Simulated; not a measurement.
La:

```
CELL_PARAMETERS angstrom
-2.12383 2.12383 2.12383
2.12383 -2.12383 2.12383
2.12383 2.12383 -2.12383
ATOMIC_POSITIONS crystal
La 0.00000 0.00000 0.00000
```

This isn't the form of La at room conditions, which is double hcp.

Base run:

| Property | Result |
| --- | --- |
| Program | unnamed code |
| Functional | PBEsol |
| Potentials or basis | all-electron LAPW, scalar-relativistic |
| Cutoff | 123 eV |
| Density cutoff | 493 eV |
| Basis error allowed | 0.001 eV/atom |
| k mesh | 9 × 9 × 9 |
| Occupations | fermi-dirac, width 0.05 eV |
| Spin | no spin polarisation |

Its results: pressure -2.5 GPa.

Task: The run is repeated on the same cell with these changes: functional from PBEsol to r2SCAN. What comes out?

Result: Pressure -0.2 GPa.

Not every run made on this cell is shown here.

Timing: of two timed runs behind this, the shorter took 1.2 s of wall time and the longer 5.1 s, on 2 threads of AMD EPYC 7R43 (Zen 3) or Intel Xeon 6975P-C (Granite Rapids). The hosts were shared, and the program was a development build.
